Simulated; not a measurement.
**ZrO2 with indium replacing Zr — gradients around a point defect**

Defect: indium replacing Zr, cell charge -1, 24 atoms; a supercell of ZrO2 (fluorite type, Fm-3m) built from an entry of the Crystallography Open Database (COD), with the ions relaxed around the defect (PBE).

```cif
data_Zr7InO16
_symmetry_space_group_name_H-M 'Fm-3m'
_symmetry_Int_Tables_number 225
_cell_length_a 10.1400
_cell_length_b 10.1400
_cell_length_c 10.1400
_cell_angle_alpha 90.000
_cell_angle_beta 90.000
_cell_angle_gamma 90.000
loop_
_atom_site_label
_atom_site_type_symbol
_atom_site_symmetry_multiplicity
_atom_site_Wyckoff_symbol
_atom_site_fract_x
_atom_site_fract_y
_atom_site_fract_z
In In 4 a 0.0000 0.0000 0.0000
Zr2 Zr 24 d 0.2500 0.2500 0.0000
Zr8 Zr 4 b 0.5000 0.5000 0.5000
O9 O 32 f 0.1281 0.1281 0.1281
O12 O 32 f 0.6239 0.3761 0.3761
```

One atom of each set is listed; the run and its k-mesh use a cell of 24 atoms with edges of 7.17, 7.17, 7.17 Å.

All values are calculated (DFT, PBE, plane waves and PAW, scalar-relativistic, 420 eV cutoff, Γ-centred 3×3×3 k-points, Fermi–Dirac smearing 0.01 eV, cell charge -1), not measured.

C_Q = eQV_zz/h, which is 24.18 MHz for Q = 1 b and V_zz = 10²¹ V/m²; η = (V_xx − V_yy)/V_zz.

Moments used: Q(115In) = 772.0 mb; Q(17O) = -25.58 mb; Q(91Zr) = -176.0 mb.

(1) List the sites by distance from the defect with their parameters.

## Answers

(1) The run is not spin-polarised.

```csv
site,atoms alike,distance (Å),V_zz (10²¹ V/m²),η,C_Q (MHz)
In,1,0.00,0.00,–,0
O9,8,2.25,0.95,0.00,-0.586
Zr2,6,3.59,2.28,0.48,-9.72
O12,8,4.21,-0.30,0.00,0.185
Zr8,1,5.07,0.00,–,0
```

In the pure host every site is cubic and has no gradient, so all of these come from the defect and its images.

The impurity has 8 O at 2.25 Å.

The defect repeats with the cell of 24 atoms, so it feels its images. Zr2, O12 and Zr8 lie about as near to a second image as to the first, so V_zz and η there (zeros too) aren't those beside a lone defect. The relaxation keeps the site symmetry m-3m of the start, so the impurity can't leave its site; a start off the site could end lower. This high-symmetry form of ZrO2 is unstable when cold, to shifts of the oxygen columns, towards the tetragonal form. The symmetry of the cell holds that distortion back, wholly or in part, and it would change the field gradients, the more the larger the distortion. A uniform background compensates the cell's charge. Without spin–orbit coupling (the program notes it for In and Zr) the gradients can shift by some per cent, and by up to a factor of two, as the program warns. The cell keeps the host's lattice, and with the defect in it the PBE pressure is 7 GPa (in a charged cell this depends on the convention for the mean potential).

Run time: the run behind this (24 atoms in its input) took 25 s of wall time on one thread of Arm Neoverse V2, with a peak memory of 0.64 GiB. The command was `dft run input.yaml --threads 1 --pin off --max-ram 3072MiB --backend cpu --events-out ev --progress --plain --runs-dir out`. The machine was shared, and the program was a development build.
